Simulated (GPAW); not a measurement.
Runs of GPAW 26.7.0 on CaNi2. The structure is cubic, space group Fd-3m (No. 227). Conventional cell: a = 7.125 Å, b = 7.125 Å, c = 7.125 Å, α = 90.00°, β = 90.00°, γ = 90.00°. Ni (site symmetry -3m) has 6 Ni at 2.52 Å as nearest neighbours. Ca (site symmetry -43m) is surrounded by 12 Ni at 2.95 Å and 4 Ca at 3.09 Å. The cell is a database's computed one.

| task | level | potentials or basis | k mesh | maxiter | band path | band points | eigensolver | other keys | mesh quality | pressure (GPa) | moment (μB) | V0 of scaled cells (Å³/atom) | B0 (GPa) |
| --- | --- | --- | --- | --- | --- | --- | --- | --- | --- | --- | --- | --- | --- |
| equation of state | revPBE+D4 | the program's PAW data sets (release 1.2.1) made for this functional, pw | 4 × 4 × 4 | 150 | - | - | - | - | coarse | - | - | 15.25 | (b) |
| equation of state | WC | PAW data sets generated in the run's folder for this functional, pw | 4 × 4 × 4 | 150 | - | - | - | - | coarse | - | - | (a) | 107 |
| single point | PBE | GPAW PAW data sets (gpaw-data 1.2.1), pw | 5 × 5 × 5 | 60 | - | - | - | several, not listed | not flagged | 3.4 | 0.00 | - | - |
| band structure | MS2 | GPAW PAW data sets (gpaw-data 1.2.1), pw | 4 × 4 × 4 | 150 | GXWKGLUWLK,UX | 60 | - | - | coarse | -0.7 | 0.00 | - | - |

Alike in all rows: spin collinear, ferromagnetic start; cell as given; cutoff (eV) 600; smearing fermi-dirac 0.05 eV.

**Question.** Estimate the missing entries.

**Answer.** (a) 14.84; (b) 98.

Caveats: some runs use coarse meshes; the stock nickel data set gives pressures a few GPa off other programs (some runs); the PAW data sets were made with another functional, which shifts forces and pressure a little (some runs).

Wall times with 6 atoms in the input: PBE single point, 62 s; revPBE+D4 equation of state, 10 min; WC equation of state, 11 min; MS2 band structure, 17 min. They ran on one thread of various AMD EPYC and Intel Xeon processors. The times give a sense of scale, and aren't a controlled comparison. The hosts were shared, so the times are rough.
